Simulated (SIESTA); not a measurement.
The system is ErCuGe.

```
CELL_PARAMETERS angstrom
4.21118 0.00000 0.00000
-2.10559 3.64699 0.00000
0.00000 0.00000 7.08987
ATOMIC_POSITIONS crystal
Er 0.00000 0.00000 0.73765
Er 0.00000 0.00000 0.23765
Ge 0.33333 0.66667 0.46065
Ge 0.66667 0.33333 0.96065
Cu 0.66667 0.33333 0.52810
Cu 0.33333 0.66667 0.02810
```

The cell comes from a database or a generator and needn't be the stable form of this composition.

- Program: SIESTA 5.4.2
- Task: single point
- Functional: PBEsol
- Potentials or basis: PseudoDojo 0.4 standard with PseudoDojo 3+ lanthanides (4f in the core) (PBE and PBEsol files)
- Basis: DZP (energy shift 0.003 Ry; two zetas on semicore shells)
- Grid cutoff: 800 Ry
- Energy shift: 0.003 Ry
- k mesh: 7 × 7 × 4
- Occupations: fermi-dirac, width 0.05 eV
- Spin: collinear spin, ferromagnetic start
- Starting moments: [3.0, 3.0, 0.0, 0.0, 0.6, 0.6] μB

On this cell: pressure -1.8 GPa; largest force 0.044 eV/Å; net moment 0.00 μB per cell; band gap on the k mesh none (metal or under the smearing width).

The same run follows on a disturbed copy (atoms moved at random, drawn with an rms of 0.05 Å):

```
CELL_PARAMETERS angstrom
4.21118 0.00000 0.00000
-2.10559 3.64699 0.00000
0.00000 0.00000 7.08987
ATOMIC_POSITIONS crystal
Er 0.99715 0.99506 0.74046
Er 0.99990 0.99452 0.23553
Ge 0.33058 0.67475 0.46050
Ge 0.65075 0.32150 0.96136
Cu 0.67308 0.32208 0.52481
Cu 0.32464 0.66694 0.03035
```

What changes?

The energy (extrapolated to zero smearing) moves by +9.9 meV/atom; pressure -1.6 GPa; largest force 0.751 eV/Å; net moment 0.00 μB per cell; band gap on the k mesh none (metal or under the smearing width).

Forces on the atoms (eV/Å):
```
Er  -0.073 -0.075 -0.245
Er  -0.321  0.167  0.274
Ge   0.485 -0.574  0.011
Ge   0.248  0.358  0.010
Cu  -0.446  0.406  0.041
Cu   0.109 -0.282 -0.089
```

Stress tensor (GPa, compression positive):
```
-1.08  0.04  0.19
 0.04 -0.81 -0.05
 0.19 -0.05 -2.80
```

Caveats: the magnetic or orbital state may not be the lowest; the potentials were made for another functional, which shifts forces and pressure; short orbitals over semicore shells can move pressures by several GPa; spin-orbit coupling is left out, which moves the levels of the heavy elements; the 4f electrons are frozen in the core as for a trivalent ion, so they carry no moment and show no levels; the basis of atomic orbitals isn't converged, which shifts pressures, moduli and gaps.

Time and hardware: of two timed runs behind this (PBEsol single point; inputs of 6 atoms), the shorter took 7.5 min of wall time and the longer 7.8 min, on one thread of Arm Neoverse V2. Launch command of the longer: `siesta < ErCuGe.fdf > ErCuGe.out 2>&1`. The hosts were shared with other jobs, which can slow a run.
